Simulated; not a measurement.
Geometry optimisation: input, command and trajectory.

```yaml
crystal:
  lattice:
    - [3.909400264, 0.0, 0.0]
    - [0.0, 4.0605368721, 0.0]
    - [0.0, 0.0, 4.0605368721]
  atoms:
    - { symbol: Sc, position: [0.0, 0.0, 0.0] }
    - { symbol: F, position: [0.5, 0.0, 0.0] }
    - { symbol: F, position: [0.0, 0.5, 0.0] }
    - { symbol: F, position: [0.0, 0.0, 0.5] }
basis:
  ecutwfc: 500
kpoints:
  mp_grid: { grid: [6, 6, 6] }
hamiltonian:
  xc: r2scan
scf:
  occupations: { method: gaussian, width: 0.02 }
output:
  forces: true
  stress: true
  eigenvalues: true
relax:
  adjacent_minimum: "off"
  f_tol: 0.008
  max_steps: 40
  cell: { stress_tol: 0.015, fix: [a, angles] }
```

```bash
dft run input.yaml --threads 1 --pin off --max-ram 2560MiB --backend cpu --events-out ev --progress --plain --runs-dir out
```

Level of theory: DFT r2SCAN, scalar-relativistic, plane waves, PAW.

Of 6 frames 5 are shown, positions in Å and forces in eV/Å; the SCF threshold varies from step to step. Steps run on the plane waves of an earlier cell, with a Pulay correction in the pressure. The basis is chosen afresh for the last frame, the zero of the energies, and at times for earlier ones too; energy and pressure can step there, also at an unchanged geometry. Where two frames share a geometry here, they differ by under 2 meV/atom and 0.3 GPa.

```xyz
4
Lattice="3.9094 0.0000 0.0000 0.0000 4.0605 0.0000 0.0000 0.0000 4.0605" Properties=species:S:1:pos:R:3:forces:R:3 pbc="T T T" step=1 free_energy_over_end_meV_per_atom=0.78 pressure_GPa=1.90
Sc    0.0000    0.0000    0.0000    0.0000    0.0000    0.0000
F     1.9547    0.0000    0.0000    0.0000    0.0000    0.0000
F     0.0000    2.0303    0.0000    0.0000    0.0000    0.0000
F     0.0000    0.0000    2.0303    0.0000    0.0000    0.0000
4
Lattice="3.9094 0.0000 0.0000 0.0000 4.0464 0.0000 0.0000 0.0000 4.0464" Properties=species:S:1:pos:R:3:forces:R:3 pbc="T T T" step=2 free_energy_over_end_meV_per_atom=0.01 pressure_GPa=2.59
Sc    0.0000    0.0000    0.0000    0.0000    0.0000    0.0000
F     1.9547    0.0000    0.0000    0.0000    0.0000    0.0000
F     0.0000    2.0232    0.0000    0.0000    0.0000    0.0000
F     0.0000    0.0000    2.0232    0.0000    0.0000    0.0000
4
Lattice="3.9094 0.0000 0.0000 0.0000 4.0387 0.0000 0.0000 0.0000 4.0387" Properties=species:S:1:pos:R:3:forces:R:3 pbc="T T T" step=3 free_energy_over_end_meV_per_atom=-0.14 pressure_GPa=2.98
Sc    0.0000    0.0000    0.0000    0.0000    0.0000    0.0000
F     1.9547    0.0000    0.0000    0.0000    0.0000    0.0000
F     0.0000    2.0194    0.0000    0.0000    0.0000    0.0000
F     0.0000    0.0000    2.0194    0.0000    0.0000    0.0000
4
Lattice="3.9094 0.0000 0.0000 0.0000 4.0387 0.0000 0.0000 0.0000 4.0387" Properties=species:S:1:pos:R:3:forces:R:3 pbc="T T T" step=4 free_energy_over_end_meV_per_atom=0.00 pressure_GPa=2.99
Sc    0.0000    0.0000    0.0000    0.0000    0.0000    0.0000
F     1.9547    0.0000    0.0000    0.0000    0.0000    0.0000
F     0.0000    2.0194    0.0000    0.0000    0.0000    0.0000
F     0.0000    0.0000    2.0194    0.0000    0.0000    0.0000
4
Lattice="3.9094 0.0000 0.0000 0.0000 4.0390 0.0000 0.0000 0.0000 4.0390" Properties=species:S:1:pos:R:3:forces:R:3 pbc="T T T" step=6 free_energy_over_end_meV_per_atom=0.00 pressure_GPa=2.97
Sc    0.0000    0.0000    0.0000    0.0000    0.0000    0.0000
F     1.9547    0.0000    0.0000    0.0000    0.0000    0.0000
F     0.0000    2.0195    0.0000    0.0000    0.0000    0.0000
F     0.0000    0.0000    2.0195    0.0000    0.0000    0.0000
```

Time: 71 s on 1 thread of Arm Neoverse N1, on a shared host, peak memory 0.48 GiB.